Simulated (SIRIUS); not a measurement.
# ScF3 in SIRIUS: convergence with smearing width

Input of the first run (smearing width 0.4 eV); the others differ in this setting and in those tied to it:

sirius.json

```json
{
  "control": {
    "processing_unit": "cpu",
    "verbosity": 2,
    "num_bands_to_print": 25,
    "print_forces": true,
    "print_stress": true
  },
  "parameters": {
    "electronic_structure_method": "pseudopotential",
    "xc_functionals": ["XC_GGA_X_PBE", "XC_GGA_C_PBE"],
    "gk_cutoff": 9.2,
    "pw_cutoff": 18.4,
    "ngridk": [3, 3, 3],
    "shiftk": [0, 0, 0],
    "smearing": "fermi_dirac",
    "smearing_width": 0.0146997289,
    "num_bands": 25,
    "num_mag_dims": 0,
    "num_dft_iter": 100,
    "energy_tol": 1e-08,
    "density_tol": 1e-06
  },
  "iterative_solver": {
    "type": "davidson",
    "min_tolerance": 1e-10
  },
  "mixer": {
    "type": "anderson",
    "beta": 0.7,
    "max_history": 8
  },
  "settings": {
    "tol_ne": 1e-10
  },
  "unit_cell": {
    "lattice_vectors": [
      [1.0, 0.0, 0.0],
      [0.0, 1.0, 0.0],
      [0.0, 0.0, 1.0]
    ],
    "lattice_vectors_scale": 7.5824315888,
    "atom_coordinate_units": "lattice",
    "atom_types": ["Sc", "F"],
    "atom_files": {
      "F": "F.json",
      "Sc": "Sc.json"
    },
    "atoms": {
      "Sc": [
        [-0.006424, -0.005977, 0.021537]
      ],
      "F": [
        [0.004527, -0.000961, 0.511625],
        [0.016704, 0.503116, -0.025665],
        [0.497077, 0.003238, -0.001192]
      ]
    }
  }
}
```

Potentials or basis: SPMS 1.0 PBE (norm-conserving).

Launch:

```bash
$ upf_to_json 09_F_7_1.5_1.5_pbe_n_v1.0.upf
$ upf_to_json 21_Sc_11_2.4_2.5_pbe_n_v1.0.upf
$ OMP_NUM_THREADS=1 sirius.scf --input=sirius.json --output=out.json --task=0
```

The cell isn't the ideal one: atoms moved at random, drawn with an rms of 0.1 Å.

Hardware: 1 thread of Arm Neoverse V1 (shared host).

```
smearing width  energy less the tightest run, at zero smearing (meV/atom)  SCF cycles  CPU time (s)  peak memory (GiB)
        0.4 eV                                                       0.49          18            68               0.34
        0.3 eV                                                       0.02          18            66               0.38
        0.2 eV                                                       0.00          18            66               0.38
      0.136 eV                                                       0.00          18            65               0.34
        0.1 eV                                                       0.00          18            64               0.38
       0.05 eV                                                       0.00          18            63               0.38
      0.025 eV                                                       0.00          18            63               0.38
       0.01 eV                                                       0.00          18            61               0.38
```

Against the tightest run, the energy stays within 1 meV/atom from 0.4 eV on. The tightest run that finished is the yardstick and may itself not be fully converged.

Caveat, for the tightest run too: the k mesh is coarse (spacing up to 0.52 Å⁻¹), so the values aren't converged.
